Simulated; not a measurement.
Crystal: ZrBr.

```
Zr Br
1.0
     1.75155    1.01126    9.35700
    -1.75155    1.01126    9.35700
     0.00000   -2.02252    9.35700
Zr Br
2 2
Direct
  0.79080 0.79080 0.79080
  0.20920 0.20920 0.20920
  0.60830 0.60830 0.60830
  0.39170 0.39170 0.39170
```

```yaml
Program: an electronic-structure code
Task: single point
Functional: PBE
Potentials_or_basis: built-in PAW
Cutoff: "420 eV (not typed: the program's choice for these potentials)"
k_mesh: 9 × 9 × 9
Occupations: fermi-dirac, width 0.05 eV
Spin: no spin polarisation
```

On this cell: pressure 2.3 GPa; largest force 0.594 eV/Å; band gap on the k mesh none (metal or under the smearing width).

The same run follows on a disturbed copy (atoms moved at random, drawn with an rms of 0.05 Å):

```
Zr Br
1.0
     1.75155    1.01126    9.35700
    -1.75155    1.01126    9.35700
     0.00000   -2.02252    9.35700
Zr Br
2 2
Direct
  0.80031 0.78532 0.78820
  0.20305 0.20163 0.21716
  0.62081 0.60529 0.59612
  0.38669 0.39805 0.39262
```

Question: What changes?

Answer: The energy (extrapolated to zero smearing) moves by +1.0 meV/atom; pressure 3.0 GPa; largest force 0.443 eV/Å; band gap on the k mesh none (metal or under the smearing width).

Forces on the atoms (eV/Å):
```
Zr  -0.228 -0.134  0.230
Zr   0.142  0.300  0.033
Br  -0.094 -0.211  0.139
Br   0.179  0.045 -0.403
```

Stress tensor (GPa, compression positive):
```
 2.63  0.25 -0.60
 0.25  2.31 -0.42
-0.60 -0.42  4.11
```

Timing: of two timed runs behind this (PBE single point; inputs of 4 atoms), the shorter needed 7.4 s of wall time and the longer 36 s, on 2 threads of Arm Neoverse V1. Launch command: `dft run input.yaml --threads 2 --pin off --max-ram 5120MiB --backend cpu --events-out ev --progress --plain --runs-dir out`. The hosts were shared, and the program was a development build.
